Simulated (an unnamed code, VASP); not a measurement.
# Two plane-wave programs on TaS2

```
CELL_PARAMETERS angstrom
3.33852 0.00000 0.00000
-1.66926 2.89124 0.00000
0.00000 0.00000 12.55107
ATOMIC_POSITIONS crystal
Ta 0.00000 0.00000 0.75000
Ta 0.00000 0.00000 0.25000
S 0.33333 0.66667 0.37347
S 0.66667 0.33333 0.87347
S 0.66667 0.33333 0.62653
S 0.33333 0.66667 0.12653
```

The cell is a database's computed one.

Alike in both runs: task single point; functional PBEsol-based screened hybrid; k mesh 5 × 5 × 2; occupations fermi-dirac, width 0.05 eV; no spin polarisation.

|  | VASP | unnamed code |
| --- | --- | --- |
| version | VASP 6.6.1 | unnamed code |
| potentials or method | VASP PAW PBE potentials, release 64 (Ta_pv, S) | unnamed-code PAW |
| plane-wave cutoff (eV) | 520 | 420 |
| valence electrons in the cell | 46 | 50 |

The unnamed code gave:

| Item | Value |
| --- | --- |
| gap on the k mesh at the Fermi level (eV) | none |
| pressure (GPa) | -4.1 |
| largest component of the traceless stress (GPa) | 0.69 |
| rms of the force components (eV/Å) | 0.187 |

Problem. What did VASP give for the same quantities?

Solution. gap on the k mesh at the Fermi level (eV): none; pressure (GPa): -4.6; largest component of the traceless stress (GPa): 0.69; rms of the force components (eV/Å): 0.212.

Atom by atom the forces differ by 0.025 eV/Å (rms over components). A gap of «none» marks a metal or a gap that the smearing closes. The two sets of potentials don't hold the same shells in valence.

Caveats: the k mesh is coarse (spacing up to 0.43 Å⁻¹), so the values aren't converged (VASP); the PAW data sets were made with another functional, which shifts forces and pressure a little (VASP); the k mesh is coarse (spacing up to 0.43 Å⁻¹), so the values aren't converged, least of all with exact exchange (unnamed code); the PAW data sets come from PBE, with cores solved anew for the run's functional, which leaves a small shift of forces and pressure (unnamed code); the thresholds are loose for stress (unnamed code). Spin-orbit coupling is left out, which matters for the levels of Ta.

Run times:

|  | VASP | unnamed code |
| --- | --- | --- |
| wall time | not given | 17 s |
| run on | 1 core | 2 threads |
| processor | Intel Xeon Platinum 8559C (Emerald Rapids) | AMD EPYC 9R45 (Zen 5) |
| launch command | `mpirun -np 1 vasp_std > vasp.out` | `dft run input.yaml --threads 2 --pin off --max-ram 5632MiB --backend cpu --events-out ev --progress --plain --runs-dir out` |

Each run was timed once on a host shared with other jobs, which can slow it. A run may also have computed things that aren't shown. The unnamed code was a development build.
